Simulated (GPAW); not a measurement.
Input of a GPAW 26.7.0 run:

The input run.py:

```python
import json
import numpy as np
from ase.dft.bandgap import bandgap
from ase.io import read, write
from ase.units import GPa
from gpaw import GPAW, PW, setup_paths

setup_paths.insert(0, '.')

atoms = read('InAs.cif')

calc = GPAW(mode=PW(600),
            xc='AM05',
            kpts={'size': (7, 7, 4), 'gamma': True},
            occupations={'name': 'fermi-dirac', 'width': 0.1},
            nbands=31,
            convergence={'density': 1e-05, 'energy': 1e-05},
            maxiter=80,
            txt='gpaw.txt')
atoms.calc = calc
energy = atoms.get_potential_energy()
forces = atoms.get_forces()
stress = atoms.get_stress()
calc.write('gs.gpw')
write('result.traj', atoms)
print(f'Energy: {energy:.6f} eV')
print('Forces (eV/A):')
print(forces.round(4))
print('Stress (GPa):', (stress / GPa).round(3))
print('Fermi level:', round(calc.get_fermi_level(), 4), 'eV')
print(f'Gap: {bandgap(calc)[0]:.4f} eV, direct: {bandgap(calc, direct=True)[0]:.4f} eV')

size = (12, 12, 6)
dense = calc.fixed_density(kpts={'size': size, 'gamma': True}, update_fermi_level=True,
                           convergence={'bands': 'CBM+2.0', 'eigenstates': 1e-7}, txt='dense.txt')
ef = dense.get_fermi_level()
index = np.round(dense.get_bz_k_points() * size).astype(int) % size
recip = 2 * np.pi * atoms.cell.reciprocal()
sheets = []
for s, e_kn in enumerate(dense.eigenvalues()):
    for n in range(e_kn.shape[1] - 2):
        if e_kn[:, n].min() < ef < e_kn[:, n].max():
            e = np.empty(size)
            e[tuple(index.T)] = e_kn[dense.get_bz_to_ibz_map(), n] - ef
            de = np.array([(np.roll(e, -1, c) - np.roll(e, 1, c)) * size[c] / 2 for c in range(3)])
            v = np.linalg.norm(np.einsum('vc,cxyz->vxyz', np.linalg.inv(recip), de), axis=0)
            w = np.exp(-(e / 0.1)**2) / (0.1 * np.pi**0.5)
            sheets.append({'spin': s, 'band': n, 'filled': (e < 0).mean(), 'dos': w.mean(), 'bottom': e.min(), 'top': e.max(),
                           'velocity': (w * v).sum() / w.sum() * 1.519267e5, 'slice': e[:, :, 0].round(3).tolist()})
            print(f'spin {s} band {n}: filled share {sheets[-1]["filled"]:.3f}, from {e.min():.3f} to {e.max():.3f} eV,',
                  f'{w.mean():.3f} states/eV, mean velocity {sheets[-1]["velocity"]:.3e} m/s')
print('Fermi level on the dense mesh:', round(ef, 4), 'eV,', len(sheets), 'sheets')
json.dump({'ef': ef, 'sheets': sheets}, open('fermi.json', 'w'))
```

The input InAs.cif:

```cif
data_InAs
_cell_length_a 4.31139970
_cell_length_b 4.31139970
_cell_length_c 7.08878558
_cell_angle_alpha 90.00000000
_cell_angle_beta 90.00000000
_cell_angle_gamma 120.00000000
_space_group_name_H-M_alt 'P6_3mc'
_space_group_name_Hall 'P 6c -2c'
_space_group_IT_number 186
loop_
_space_group_symop_operation_xyz
'x,y,z'
'x-y,x,z+1/2'
'-y,x-y,z'
'-x,-y,z+1/2'
'-x+y,-x,z'
'y,-x+y,z+1/2'
'y,x,z+1/2'
'x,x-y,z'
'x-y,-y,z+1/2'
'-y,-x,z'
'-x,-x+y,z+1/2'
'-x+y,y,z'
loop_
_atom_site_label
_atom_site_type_symbol
_atom_site_symmetry_multiplicity
_atom_site_Wyckoff_symbol
_atom_site_fract_x
_atom_site_fract_y
_atom_site_fract_z
_atom_site_occupancy
In1 In 2 b 0.3333333333 0.6666666667 0.0005881400 1
As1 As 2 b 0.3333333333 0.6666666667 0.3749118600 1
```

Potentials or basis: PAW data sets generated in the run's folder for this functional, pw.

Command:

```sh
$ gpaw-setup -f AM05 As In
$ OMP_NUM_THREADS=1 python run.py
```

Problem. Predict the pressure.

Solution. -0.5 GPa.

Problem. Predict the band gap on the k mesh.

Solution. None (metal or under the smearing width).

Stress tensor (GPa, compression positive):
```
-0.46  0.00  0.00
 0.00 -0.46  0.00
 0.00  0.00 -0.58
```

Caveat: this crystal is a semiconductor, whose small gap the functional closes, so the metal is an error of the method.

The GPAW run behind this took 2.4 min of wall time on one thread of Arm Neoverse V2. The host was shared with other jobs, which can slow a run.
